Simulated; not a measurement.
Write the native input for the program that does the following.

```
Task                : single point
Functional          : PBE
Potentials or basis : built-in PAW
Cutoff              : 420 eV (not typed: the program's choice for these potentials)
k mesh              : 8 × 8 × 8
Occupations         : gaussian, width 0.012 eV
Spin                : no spin polarisation
```

The system is SbAs.

```xyz
2
Lattice="2.0327 1.1736 3.7166 -2.0327 1.1736 3.7166 0.0000 -2.3472 3.7166" Properties=species:S:1:pos:R:3 pbc="T T T"
Sb    0.0000    0.0000    8.5954
As    0.0000    0.0000    2.5544
```

The cell is a database's computed one.

These files were run (other wordings do the same):

input.yaml

```yaml
crystal:
  lattice:
    - [2.0327141219, 1.1735880455, 3.7165943]
    - [-2.0327141219, 1.1735880455, 3.7165943]
    - [0.0, -2.3471760909, 3.7165943]
  atoms:
    - { symbol: Sb, position: [0.77090159, 0.77090159, 0.77090159] }
    - { symbol: As, position: [0.22910041, 0.22910041, 0.22910041] }
hamiltonian:
  xc: pbe
  pseudopotentials: { kind: paw }
kpoints:
  mp_grid: { grid: [8, 8, 8] }
scf:
  occupations: { method: gaussian, width: 0.012 }
output:
  forces: true
  stress: true
  eigenvalues: true
```

Potentials or basis: built-in PAW.

Run with:

```sh
$ dft run input.yaml --threads 2 --pin off --max-ram 5632MiB --backend cpu --events-out ev --progress --plain --runs-dir out
```

It gave:

* Pressure: 1.1 GPa
* Largest force: 0.162 eV/Å
* Band gap on the k mesh: none (metal or under the smearing width)

Wall time 7 s on 2 threads of Intel(R) Xeon(R) Processor @ 2.50GHz (Skylake/Cascade Lake) (shared host), peak memory 0.41 GiB.
